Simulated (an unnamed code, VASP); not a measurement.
SnS in VASP and in the unnamed code

```xyz
2
Lattice="0.0000 2.8697 2.8697 2.8697 0.0000 2.8697 2.8697 2.8697 0.0000" Properties=species:S:1:pos:R:3 pbc="T T T"
Sn    2.8697    2.8697    2.8697
S     0.0000    0.0000    0.0000
```

Measurements of this composition are mostly on another form, of space group No. 62.

Alike in both runs: functional PBEsol; k mesh 8 × 8 × 8; occupations gaussian, width 0.02 eV; no spin polarisation.

The unnamed code relaxed the structure, and its values are those at the end. VASP's run is a single point on that final structure, the one shown.

|  | VASP | unnamed code |
| --- | --- | --- |
| version | VASP 6.6.1 | unnamed code |
| potentials or method | VASP PAW PBE potentials, release 64 (Sn_d, S) | scalar-relativistic, plane waves, PAW |
| plane-wave cutoff (eV) | 520 | 420 |
| valence electrons in the cell | 20 | 20 |

```tsv
	VASP	unnamed code	unnamed code less VASP
gap on the k mesh at the Fermi level (eV)	0.70	0.70	0.000
least direct gap on the mesh (eV)	0.84	0.84	-0.001
pressure (GPa)	0.0	0.0	0.00
```

The functional is the same, so the differences come from potentials, cutoffs and numerics.

Caveats: the PAW data sets were made with another functional, which shifts forces and pressure a little (VASP); spin-orbit coupling is left out, which moves the levels of the heavy elements. A k mesh can miss the band edges.
